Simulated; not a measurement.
**TiO: how the free axis answers a strain**

TiO, P-62m, a = 5.065 Å, c = 2.910 Å. This isn't the usual stable structure of the compound. The program: PBE+U, PAW, 420 eV, Γ-centred 12×12×12 mesh on 6 atoms, Gaussian smearing 0.10 eV; U_eff Ti 4.00 eV; no spin polarisation. Series: biaxial strain in the a-b plane, c and atoms relaxed; x is the strain in per cent. y is the change of c in per cent of 2.910 Å.

| x (%) | y (%) |
| --- | --- |
| -3.0 | 2.19 |
| -2.0 | 1.42 |
| -1.0 | ? |
| 0.0 | 0.00 |
| 1.0 | -0.66 |
| 2.0 | -1.24 |
| 3.0 | -1.77 |

Problem. Fit y = c1 x + c2 x² to the other rows, say what c1 measures, and predict the missing y.

Solution. Least squares on the rows shown. y = −0.6623 x + 0.02309 x². With no stress along c, c1 = −2C13/C33 = -0.662. At x = -1.0 the fit asked for gives 0.69 %. The run gave 0.72 %, so the fit is 0.03 % too low, a small miss on the scale of the series.

Spin polarisation was left out, and a magnetic state may lie lower.

Wall times with 6 atoms in the input, where recorded: PBE+U single point, 39 s; PBE+U cell relaxation (6 runs), 2.4 to 3.2 min each. They ran on one thread of Arm Neoverse V2. This isn't a like-for-like benchmark. The hosts were shared, and the program was a development build.
